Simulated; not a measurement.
# YAs, space group Fm-3m: a calculation of the elastic constants

With the DFT code, driven from Python.

Contents of `POSCAR`:
```text
YAs
1.0
   0.00000000    2.90500000    2.90500000
   2.90500000    0.00000000    2.90500000
   2.90500000    2.90500000    0.00000000
Y As
1 1
Direct
   0.50000000    0.50000000    0.50000000
   0.00000000    0.00000000    0.00000000
```

Run as a notebook:

**Cell 1**
```python
import dft as az
from ase.io import read
import numpy as np

atoms = read('POSCAR', format='vasp')
cell = az.Crystal.from_ase(atoms)
```

**Cell 2**
```python
model = cell.calculation()
model = model.functional('pbesol', dispersion='d3bjatm')
model = model.pseudopotentials('paw')
model = model.basis(550)
model = model.occupations('fermi_dirac')
model = model.kpoints(13, 13, 13)
done = model.elastic('relaxed_ion').run()
elastic = done.elastic
```

**Cell 3**
```python
C = np.asarray(elastic.c_gpa)
for i in range(6):
    for j in range(i, 6):
        if abs(C[i, j]) > 0.05:
            print(f'C{i + 1}{j + 1} = {C[i, j]:.1f} GPa')
print('smallest eigenvalue of C:', round(elastic.stability.min_eigenvalue_gpa, 1), 'GPa; tensor positive definite:', elastic.stability.min_eigenvalue_gpa > 0)
# averaged moduli need a positive definite tensor
if elastic.stability.min_eigenvalue_gpa > 0:
    m = elastic.moduli
    anisotropy = 5 * m.g_voigt_gpa / m.g_reuss_gpa + m.k_voigt_gpa / m.k_reuss_gpa - 6
    print(f'Voigt K {m.k_voigt_gpa:.1f} G {m.g_voigt_gpa:.1f}; Reuss K {m.k_reuss_gpa:.1f} G {m.g_reuss_gpa:.1f}; universal anisotropy index {anisotropy:.3f}')
```
Output:
```text
C11 = 168.1 GPa
C12 = 17.6 GPa
C13 = 17.6 GPa
C22 = 168.1 GPa
C23 = 17.6 GPa
C33 = 168.1 GPa
C44 = 39.1 GPa
C55 = 39.1 GPa
C66 = 39.1 GPa
smallest eigenvalue of C: 39.1 GPa; tensor positive definite: True
Voigt K 67.8 G 53.6; Reuss K 67.8 G 48.4; universal anisotropy index 0.530
```

The cell isn't relaxed first, so the values belong to this volume. Dispersion corrections can be off by several per cent in the lattices of metals, and by several GPa in the pressure at a fixed cell. A positive definite tensor excludes instabilities under uniform strain alone; phonons elsewhere in the zone can still be imaginary. Of the deposited cell: the entry's cell lengths or inner coordinates differ somewhat from later room-temperature determinations. The cell stands under -5.0 GPa at these settings. The structure is a deposited one; some such entries were measured under pressure or heat, so a shift against it needn't be the functional's error alone. Shear constants of a metal converge slowly with the k-point mesh and can be wrong in sign on a coarse one; the constants belong to the cell that was strained. Hardware and time: 4.3 min on 1 thread of Arm Neoverse N1, with other jobs on the host, peak memory 0.77 GiB.

(A comment or docstring line of the script was reworded after the run, the code is as it ran.)
